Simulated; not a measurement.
SnS:

```
Sn S
1.0
     0.00000    3.26514    3.26514
     3.26514    0.00000    3.26514
     3.26514    3.26514    0.00000
Sn S
1 1
Direct
  0.00000 0.00000 0.00000
  0.25000 0.25000 0.25000
```

Measurements of this composition are mostly on another form, of space group No. 62.

Below is the output of the program for this cell. Logs are shortened: lines on timing, memory, paths and dates and some standing lists are left out, and cuts for length are marked.

```text
Warning: RAYON_NUM_THREADS=1 ignored (pool sized by the plan → 1); use --threads N
LAPW: plane waves up to 7.084 Å⁻¹, error target 1.0e-3 eV per atom; small_component_spin mean_spin; S in spheres of 1.255 Å, 14 of its electrons in bands, Dirac shells []; Sn in spheres of 1.573 Å, 22 of its electrons in bands, Dirac shells [] (how accurate: hamiltonian.pseudopotentials.lapw.basis_error, Limitations)
Engine: dft, x86_64-unknown-linux-gnu
Pseudopotentials: kind: all_electron
Pseudopotential: Sn, LAPW, valence charge 22, lapw/all_electron/scalar/gaussian/Sn, Koelling and Harmon's equation, gaussian nucleus
Pseudopotential: S, LAPW, valence charge 14, lapw/all_electron/scalar/gaussian/S, Koelling and Harmon's equation, gaussian nucleus
Functional definition: PBE
  parameter kappa = 0.804
  parameter beta = 0.06672455060314922
  exchange = pbe_x(kappa = kappa, mu = beta*pi^2/3)
  correlation = pbe_c(beta = beta)
Crystal: 2 atoms, lattice volume = 69.620 Å³
Basis set: ecut = 191.17388571548074 eV, 411 PW (Γ), exchange–correlation at level 2
Bands: 22, of which v1, the nominal top of the filled ones, is band 18 counted from 1 (17 counted from 0)
Symmetry: 24 space group operations
Space group: F-43m (ITA 216), of the structure as read, at distance tolerance 4.1e-5 Å
k-points: 8 of 64 (time reversal used)
Non-local potential: Sn, projectors of the file, none
Non-local potential: S, projectors of the file, none
Initial density: superposition of atomic densities (chi_scale 0.1, normalization cell, long waves kept (reshape's long-wave potential 0.00 eV rms))
Initial wavefunctions: plane waves of lowest kinetic energy (no species holds an atomic orbital)
Functional: x = pbe(κ = 0.804, μ = 0.2195149727645171), c = pbe(β = 0.06672455060314922)
iter 1 solved again at ethr=5.12e-3 eV; its pass at ethr=1.00e-1 eV (dr2=1.84e0 eV) is discarded
SCF iter   1: F=—  HF=-178953.053030 eV  |F-HF|=—  |Δ(HF+E_count)|=         —  Δρ=3.18e-2  dr2=1.84e0  ethr=5.12e-3  ⟨swp⟩=2.0  Hψ=1175  notcnv=0
preconditioner: auto → none  [insulator: Δε(μ)=0.970 eV  Ē_g=16.835 eV  σ=0.030 eV  W_gap=1.00  n_scr=14 (ndim 8)  ℏωp=19.9 eV  f_vac=0.184  D(μ)=0.00/eV (n_scr^D=0)  ε∞_Penn≈2.4]
SCF iter   2: F=—  HF=-178952.655090 eV  |F-HF|=—  |Δ(HF+E_count)|=   3.98e-1  Δρ=1.75e-2  dr2=4.04e-1  ethr=5.12e-3  ⟨swp⟩=3.0  Hψ=590  notcnv=0
preconditioner: auto → LDOS  [metal: Δε(μ)=0.284 eV  Ē_g=17.068 eV  σ=0.030 eV  W_gap=0.50  n_scr=14 (ndim 8)  ℏωp=19.9 eV  f_vac=0.241  D(μ)=1.56/eV (n_scr^D=14)  β→1.0]
iter 3 solved again at ethr=7.53e-5 eV; its pass at ethr=1.12e-3 eV (dr2=2.71e-2 eV) is discarded
SCF iter   3: F=—  HF=-178952.472502 eV  |F-HF|=—  |Δ(HF+E_count)|=   1.83e-1  Δρ=4.08e-3  dr2=2.72e-2  ethr=7.53e-5  ⟨swp⟩=2.0  Hψ=941  notcnv=0
SCF iter   4: F=—  HF=-178952.473369 eV  |F-HF|=—  |Δ(HF+E_count)|=         —  Δρ=9.67e-4  dr2=1.28e-3  ethr=7.53e-5  ⟨swp⟩=2.2  Hψ=562  notcnv=0
the basis was enlarged: its passes take 117.3 KiB over the memory plan, 1 of 1 planned eigensolver slots
SCF iter   5: F=—  HF=-178952.472411 eV  |F-HF|=—  |Δ(HF+E_count)|=   9.59e-4  Δρ=5.47e-4  dr2=4.70e-4  ethr=3.56e-6  ⟨swp⟩=2.0  Hψ=529  notcnv=0
SCF iter   6: F=—  HF=-178952.472281 eV  |F-HF|=—  |Δ(HF+E_count)|=   1.30e-4  Δρ=5.22e-5  dr2=2.47e-6  ethr=1.30e-6  ⟨swp⟩=2.1  Hψ=530  notcnv=0
SCF iter   7: F=-178952.472283 eV  HF=-178952.472283 eV  |F-HF|=2.44e-8  |Δ(HF+E_count)|=   2.33e-6  Δρ=6.55e-6  dr2=8.69e-8  ethr=6.87e-9  ⟨swp⟩=3.1  Hψ=561  notcnv=0
SCF 1 converged in 7 iterations: F = -178952.472283 eV  dr2 = 8.69e-8
SCF converged after 7 iterations
Free energy (F): -178952.472283 eV
Harris-Foulkes:  -178952.472283 eV  (|F-HF|=2.44e-8)
Internal energy: -178952.470853 eV  (E = F + TS)
E sigma→0 (E₀):  -178952.471568 eV
Entropy (-TS):   -0.001430 eV (-0.715 meV/atom)
Fermi energy:    6.322108 eV
--- Per-component energies (eV) ---
  E_band       = -2130.471652
  E_kinetic    = 187694.018177
  E_xc         = -5193.665388
  E_electrostatic = -361452.823642  (all electrons and nuclei)
  E_smearing   = -0.001430  (= −TS)
  E_closure    = 0.000000  (closes the sum)
  E_atoms      = -178944.192787  (free atoms, spherical and without spin; not in F)
  Σ components = -178952.472283   (vs F -178952.472283, Δ=0.00e0)
  Basis errors (estimates in eV, not in F): energy 4.1e-4 per atom: plane waves 3.9e-4 (2.3e-4 summed), levels above the bands 1.4e-99, relativity 2.9e-8, radial functions 2.2e-5, core shells 9.8e-10; eigenvalues (radial functions only) 6.6e-6; not estimated: angular momenta, meshes, grids; target (lapw.basis_error) 1.0e-3; muffin-tin radii S 1.255 Å, Sn 1.573 Å
--- Forces (eV/Å), atoms counted from 1 ---
  atom   1  Sn     0.00000000    -0.00000000    -0.00000000
  atom   2  S     -0.00000000     0.00000000     0.00000000
  max |Σ_I F_I| component: 7.40e-17 eV/Å
--- Stress (GPa, compression-positive) ---
       -0.194366      -0.000000      -0.000000
       -0.000000      -0.194366       0.000000
       -0.000000       0.000000      -0.194366
  P = ⅓ Tr σ = -0.1944 GPa (-1.944 kbar)
--- Band table (eV; the first three rows and the last of 8) ---
  k-point 0: bands = ["-199.2050", "-143.9841", "-143.9841", "-143.9841", "-123.4435", "-79.2287", "-79.2287", "-79.2287", "-15.4513", "-15.4513", "-15.4513", "-15.4391", "-15.4391", "-6.7640", "1.2279", "3.8331", "3.8331", "3.8331", "8.0332", "8.0332", "8.0332", "11.6667"]
  k-point 1: bands = ["-199.2050", "-143.9841", "-143.9841", "-143.9841", "-123.4435", "-79.2287", "-79.2287", "-79.2287", "-15.4530", "-15.4493", "-15.4493", "-15.4387", "-15.4387", "-6.5180", "0.0756", "3.5750", "3.5750", "4.2510", "8.2420", "8.4738", "8.4738", "13.0118"]
  k-point 2: bands = ["-199.2050", "-143.9841", "-143.9841", "-143.9841", "-123.4435", "-79.2287", "-79.2287", "-79.2287", "-15.4548", "-15.4480", "-15.4480", "-15.4376", "-15.4376", "-6.2255", "-0.8273", "3.3608", "3.3608", "4.1842", "8.7233", "8.7233", "9.3993", "13.1049"]
  k-point 7: bands = ["-199.2050", "-143.9841", "-143.9841", "-143.9841", "-123.4435", "-79.2287", "-79.2287", "-79.2287", "-15.4570", "-15.4467", "-15.4429", "-15.4400", "-15.4373", "-6.0255", "-1.0556", "2.4069", "2.4835", "6.2188", "8.2081", "8.3509", "10.4914", "11.5820"]
```

What input gives this log?

Single point with PBE, no spin polarisation. The files as run (others can give the same):

input.yaml
```yaml
crystal:
  lattice:
    - [0.0, 3.265142, 3.265142]
    - [3.265142, 0.0, 3.265142]
    - [3.265142, 3.265142, 0.0]
  atoms:
    - { symbol: Sn, position: [0.0, 0.0, 0.0] }
    - { symbol: S, position: [0.25, 0.25, 0.25] }
kpoints:
  mp_grid: { grid: [4, 4, 4] }
scf:
  occupations: { method: fermi_dirac, width: 0.03 }
hamiltonian:
  xc: pbe
  pseudopotentials: { kind: all_electron, lapw: { basis_error: 0.001 } }
output:
  forces: true
  stress: true
  eigenvalues: true
```

Potentials or basis: all-electron LAPW, scalar-relativistic.
The run is started by
```sh
$ dft run input.yaml --threads 1 --pin off --max-ram 3072MiB --backend cpu --events-out ev --progress --plain --runs-dir out
```

Caveat: spin-orbit coupling is left out, which moves the levels of the heavy elements.

The PBE single point behind this (2 atoms in its input) took 3.5 s on one thread of AMD EPYC 7R43 (Zen 3), with a peak memory of 0.29 GiB. The host was shared, so the time is rough. The program was a development build.
